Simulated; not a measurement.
# Sr2SnO4 (I4/mmm): calculation of the elastic constants in Python

The task is a calculation of the elastic constants, for Sr2SnO4 (I4/mmm).

The COD entry's cell or inner coordinates are ideal or old and differ from later refinements, so a difference from it is no clean test against experiment.

Program: an electronic-structure code through its Python package. Level of theory: DFT PBEsol, plane waves, PAW. These are calculated values, not measurements.

**Experimental background.**

“High-Pressure Behavior of Ca2SnO4, Sr2SnO4, and Zn2SnO4”, 2024, pmc:10823467 reports, for a powder of Sr2SnO4 at 300 K: bulk modulus 122 ± 1 GPa.

The results are compared with them further down.

## Step 1: Starting point

Symmetry: I4/mmm, No. 139, tetragonal system. Conventional cell: a = 4.037 Å, b = 4.037 Å, c = 12.530 Å, α = 90.00°, β = 90.00°, γ = 90.00°. Sr (site symmetry 4mm) has 9 O at 2.51 to 2.86 Å as nearest neighbours. Sn (site symmetry 4/mmm) has 6 O at 1.92 to 2.02 Å as nearest neighbours. O (site symmetry mmm) has 2 Sn at 2.02 Å and 4 Sr at 2.73 Å as nearest neighbours.

The script holds or builds the structure itself.

## Step 2: The script

elastic.py reads:

```python
"""Elastic constants of Sr2SnO4."""

from dataclasses import replace
import warnings

import dft as az
import numpy as np

warnings.simplefilter("ignore", az.DeckWarning)

lattice = az.Lattice.of(
    [-2.0185, 2.0185, 6.265],
    [2.0185, -2.0185, 6.265],
    [2.0185, 2.0185, -6.265],
)
sites = [
    ("Sr", [0.353, 0.353, 0.0]),
    ("Sr", [0.647, 0.647, 0.0]),
    ("Sn", [0.0, 0.0, 0.0]),
    ("O", [0.153, 0.153, 0.0]),
    ("O", [0.847, 0.847, 0.0]),
    ("O", [0.0, 0.5, 0.5]),
    ("O", [0.5, 0.0, 0.5]),
]
sr2sno4 = az.Crystal(lattice=lattice)
for symbol, position in sites:
    sr2sno4 = sr2sno4.atom(symbol, position)

base = (
    sr2sno4.calculation()
    .basis(34 * az.Ry)
    .functional("PBEsol")
    .occupations(az.OccupationsMethod.FIXED)
    .kpoints(9, 9, 9)
)
# first bring the cell to zero stress
rest = base.relax(cell=True).run().lattice
relaxed = az.Crystal(lattice=az.Lattice.of(rest.cell_ang))
for site in rest.sites:
    relaxed = relaxed.atom(site.symbol, site.position_frac)
base = replace(base, crystal=relaxed)
print("relaxed volume {:.3f} A^3".format(abs(np.linalg.det(rest.cell_ang))))
result = base.elastic("relaxed_ion").run()
elastic = result.elastic

print(np.array2string(np.round(elastic.c_gpa, 1) + 0.0, suppress_small=True))
print("Voigt stress of the unstrained cell (GPa, tension positive):", np.round(elastic.sigma0_gpa, 3) + 0.0)
print("smallest eigenvalue of C:", round(elastic.stability.min_eigenvalue_gpa, 1), "GPa; stable:", elastic.stability.stable)
# averaged moduli need a positive definite tensor
if elastic.stability.min_eigenvalue_gpa > 0:
    for name, value in elastic.moduli.to_plain().items():
        print(f"{name:14s} {value:9.3f}")
```

## Step 3: The input behind the calls

The package turns the script's settings into the engine's input (first run):

```yaml
crystal:
  lattice:
    - [-2.0185, 2.0185, 6.265]
    - [2.0185, -2.0185, 6.265]
    - [2.0185, 2.0185, -6.265]
  atoms:
    - { symbol: Sr, position: [0.353, 0.353, 0.0] }
    - { symbol: Sr, position: [0.647, 0.647, 0.0] }
    - { symbol: Sn, position: [0.0, 0.0, 0.0] }
    - { symbol: O, position: [0.153, 0.153, 0.0] }
    - { symbol: O, position: [0.847, 0.847, 0.0] }
    - { symbol: O, position: [0.0, 0.5, 0.5] }
    - { symbol: O, position: [0.5, 0.0, 0.5] }
basis:
  ecutwfc: 462.593566181796
kpoints:
  mp_grid:
    grid: [9, 9, 9]
hamiltonian:
  xc: pbesol
scf:
  occupations:
    method: fixed
relax:
  cell: {}
```

## Step 4: Launch

Run with:

```console
python elastic.py
```

The program printed:

```text
relaxed volume 103.131 A^3
[[227.8  45.3  77.9   0.    0.    0. ]
 [ 45.3 227.8  77.9   0.    0.    0. ]
 [ 77.9  77.9 243.5   0.    0.    0. ]
 [  0.    0.    0.   61.1   0.    0. ]
 [  0.    0.    0.    0.   61.1   0. ]
 [  0.    0.    0.    0.    0.   55.9]]
Voigt stress of the unstrained cell (GPa, tension positive): [-0.021 -0.021  0.     0.     0.     0.   ]
smallest eigenvalue of C: 55.9 GPa; stable: True
k_voigt_gpa      122.355
k_reuss_gpa      121.200
k_hill_gpa       121.777
g_voigt_gpa       68.817
g_reuss_gpa       66.585
g_hill_gpa        67.701
youngs_gpa       171.349
poisson            0.265
```

Wall time 42 min (1 thread of Arm Neoverse V1, shared host); peak memory 1.1 GiB.

## Step 5: Inputs of later runs

The engine's inputs for the other runs:

Run 2, against run 1:

```diff
@@ -3,3 +3,3 @@
-    - [-2.0185, 2.0185, 6.265]
-    - [2.0185, -2.0185, 6.265]
-    - [2.0185, 2.0185, -6.265]
+    - [-2.0293166053138196, 2.0293166053138196, 6.26080012355151]
+    - [2.0293166053138196, -2.0293166053138196, 6.26080012355151]
+    - [2.0293166053138196, 2.0293166053138196, -6.26080012355151]
@@ -7,7 +7,7 @@
-    - { symbol: Sr, position: [0.353, 0.353, 0.0] }
-    - { symbol: Sr, position: [0.647, 0.647, 0.0] }
-    - { symbol: Sn, position: [0.0, 0.0, 0.0] }
-    - { symbol: O, position: [0.153, 0.153, 0.0] }
-    - { symbol: O, position: [0.847, 0.847, 0.0] }
-    - { symbol: O, position: [0.0, 0.5, 0.5] }
-    - { symbol: O, position: [0.5, 0.0, 0.5] }
+    - { symbol: Sr, position: [0.3539803342183453, 0.3539803342183453, -1.5781637652081008e-33] }
+    - { symbol: Sr, position: [0.6460196657816547, 0.6460196657816547, -3.091828345736035e-33] }
+    - { symbol: Sn, position: [-9.369801011788992e-19, -9.369801011789015e-19, -2.3634493113838348e-33] }
+    - { symbol: O, position: [0.16457437708010508, 0.16457437708010508, 1.8069041008003436e-33] }
+    - { symbol: O, position: [0.8354256229198948, 0.8354256229198948, 1.9613653809088515e-33] }
+    - { symbol: O, position: [-9.36980101178899e-19, 0.5, 0.5] }
+    - { symbol: O, position: [0.5, -9.36980101178898e-19, 0.5] }
@@ -24,2 +24,2 @@
-relax:
-  cell: {}
+elastic:
+  mode: relaxed_ion
```

## Step 6: The engine's runs

One row for each of the 2 runs:

```tsv
run	kind of run	energy from run 2 (meV/atom)	final volume (Å³/atom)	pressure (GPa)	gap on the mesh (eV)	SCF cycles in all	CPU time (s)
1	relaxation	0.00	14.73	0.01	2.88	58	150
2	elastic constants	0.00	14.73	0.01	2.88	682	2300
```

## Step 7: Path of the relaxation of run 1

The steps of the relaxation:

```csv
step,energy from step 1 (eV/cell),largest force component (eV/Å),pressure (GPa),volume (Å³)
1,0.0000,3.5631,6.20,102.10
2,-0.0033,2.4183,5.54,100.03
3,-0.4181,0.7328,2.08,102.48
4,-0.4653,0.5502,0.58,103.30
5,-0.4839,0.1622,-0.35,103.61
6,-0.4865,0.0319,0.16,103.02
7,-0.4865,0.0378,-0.10,103.19
8,-0.4867,0.0007,0.00,103.13
9,-0.4874,0.0006,0.01,103.13
```

Step 1 is the start. Step 9 repeats the geometry before it on a plane-wave basis chosen anew for that cell, so its energy need not be comparable with the rows above.

Lengths and angles in the start's conventional setting:

|  | before | after | change |
| --- | --- | --- | --- |
| a (Å) | 4.037 | 4.059 | +0.5 % |
| b (Å) | 4.037 | 4.059 | +0.5 % |
| c (Å) | 12.530 | 12.522 | -0.1 % |
| volume (Å³/atom) | 14.59 | 14.73 | +1.0 % |
| shortest distance (Å) | 1.917 | 2.029 | +5.9 % |
| space group (0.01 Å) | I4/mmm | I4/mmm | same |

The run keeps the 16 symmetry operations of the start, so it could not have lowered the symmetry.

## Step 8: Elastic constants

C in GPa, Voigt order xx yy zz yz xz xy:

```
227.8  45.3  77.9   0.0   0.0   0.0
 45.3 227.8  77.9   0.0   0.0   0.0
 77.9  77.9 243.5   0.0   0.0   0.0
  0.0   0.0   0.0  61.1   0.0   0.0
  0.0   0.0   0.0   0.0  61.1   0.0
  0.0   0.0   0.0   0.0   0.0  55.9
```

Its eigenvalues (GPa): 55.9, 61.1, 61.1, 147.1, 182.5, 369.4.

## Step 9: Summary of results

| quantity | value |
| --- | --- |
| runs compared | 2 |
| moves of the relaxation of run 1 | 7 |
| energy gained in run 1 (ahead of the last change of basis) | 69.5 meV/atom |
| last largest force component of run 1 | 0.0006 eV/Å |
| relaxed conventional cell of run 1 | a = 4.059 Å, b = 4.059 Å, c = 12.522 Å, α = 90.00°, β = 90.00°, γ = 90.00° |
| space group at the end of run 1 | I4/mmm |
| bulk modulus (Hill) | 121.8 GPa |
| shear modulus (Hill) | 67.7 GPa |
| least eigenvalue of C | 55.9 GPa |

**Reading.** The dearest, run 2 (elastic constants), took some 16 times as long as run 1 (relaxation). In run 1, the volume grew by 1.0 % over 7 moves, and the space group stayed I4/mmm. All eigenvalues of C are positive, so the cell resists every small strain. The ratio K/G is 1.80, on the ductile side of Pugh's 1.75. Measured bulk modulus of Sr2SnO4: 122 GPa (300 K; powder; “High-Pressure Behavior of Ca2SnO4, Sr2SnO4, and Zn2SnO4”, 2024, pmc:10823467). This calculation gives 122 GPa (-0.2 %). The calculation has no temperature. What to keep in mind:
- A positive definite tensor excludes instabilities under uniform strain alone; phonons elsewhere in the zone can still be imaginary.
- Of the deposited cell: the entry's cell lengths or inner coordinates differ somewhat from later room-temperature determinations.
- The constants belong to the cell that was strained; where it wasn't relaxed first it may be under stress.
